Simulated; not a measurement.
# MgTi4P6O24 — field gradients at the nuclei

The cell is a computed structure from the Materials Project (it need not be an observed phase).

```cif
data_MgTi4P6O24
_symmetry_space_group_name_H-M 'R-3:H'
_symmetry_Int_Tables_number 148
_cell_length_a 8.6552
_cell_length_b 8.6552
_cell_length_c 20.9260
_cell_angle_alpha 90.000
_cell_angle_beta 90.000
_cell_angle_gamma 120.000
loop_
_atom_site_label
_atom_site_type_symbol
_atom_site_symmetry_multiplicity
_atom_site_Wyckoff_symbol
_atom_site_fract_x
_atom_site_fract_y
_atom_site_fract_z
Mg Mg 3 b 0.0000 0.0000 0.5000
Ti2 Ti 6 c 0.0000 0.0000 0.6468
Ti3 Ti 6 c 0.0000 0.0000 0.1333
P P 18 f 0.0490 0.6756 0.4204
O12 O 18 f 0.8173 0.0100 0.6919
O15 O 18 f 0.4753 0.1562 0.5212
O24 O 18 f 0.9728 0.1562 0.5766
O27 O 18 f 0.6450 0.1362 0.4171
```

One atom of each set is listed; the run and its k-mesh use a cell of 35 atoms with edges of 8.58, 8.58, 8.58 Å.

All values are calculated (DFT, r2SCAN, plane waves and PAW, scalar-relativistic, 500 eV cutoff, Γ-centred 3×3×3 k-points, Fermi–Dirac smearing 0.02 eV), not measured.

C_Q = eQV_zz/h, which is 24.18 MHz for Q = 1 b and V_zz = 10²¹ V/m²; η = (V_xx − V_yy)/V_zz.

Mg-25: I = 5/2, Q = 199.4 mb; Ti-47: I = 5/2, Q = 302.0 mb; ¹⁷O: I = 5/2, Q = -25.58 mb. Nuclear quadrupole moments: year-2017 set (Pyykkö).

(1) Which values are expected at the nuclei?

## Answers

(1) 

| site | atoms | first shell | V_xx, V_yy, V_zz (10²¹ V/m²) | η | C_Q (MHz) |
| --- | --- | --- | --- | --- | --- |
| Mg | 1 | 6 O at 2.18 Å | 0.62, 0.62, -1.23 | 0.00 | -5.94 |
| Ti2 | 2 | 6 O at 1.88–2.09 Å | 0.021, 0.021, -0.042 | 0.00 | -0.305 |
| Ti3 | 2 | 6 O at 1.92–1.96 Å | -0.97, -0.97, 1.94 | 0.00 | 14.2 |
| P | 6 | 4 O at 1.52–1.56 Å | -0.041, -1.63, 1.67 | 0.95 | – |
| O12 | 6 | 1 P at 1.56 Å, 1 Ti at 1.88 Å, angle 154° | -4.65, -5.37, 10.03 | 0.07 | -6.20 |
| O15 | 6 | 1 P at 1.52 Å, 1 Ti at 1.96 Å, angle 162° | -4.64, -5.50, 10.14 | 0.08 | -6.27 |
| O24 | 6 | 1 P at 1.56 Å, 1 Ti at 2.09 Å, 1 Mg at 2.18 Å | -1.83, -7.85, 9.68 | 0.62 | -5.99 |
| O27 | 6 | 1 P at 1.53 Å, 1 Ti at 1.92 Å, angle 145° | -4.06, -5.60, 9.66 | 0.16 | -5.98 |

An axis of threefold or higher order runs through Mg, Ti2 and Ti3, so V_zz lies along it and η is zero. At O12 and O27 V_zz points along the shorter of its two bonds, to P (within 7°) in each case. At O15 V_zz points along the line of its two bonds (within 5°). At O24 V_zz points along its shortest bond, to P (within 2°).

P has no stable isotope with a ground-state quadrupole moment in the table, so no C_Q is given.

At this cell the principal stresses reach 5 GPa in size with r2SCAN, which can matter for small gradients. The largest force is 0.4 eV/Å, so the atoms aren't at the calculated equilibrium and relaxing them would move these values. Where η is near 1 the sign of V_zz means little.

The run took 60 s of wall time (60 s of CPU time) and 2 GiB at its peak, on 1 thread of Intel Xeon 6975P-C (Granite Rapids) (x86_64; 32 cores open to the job, memory cap 2.5 GiB, no GPU), a shared host with a load of 0.3 a core.
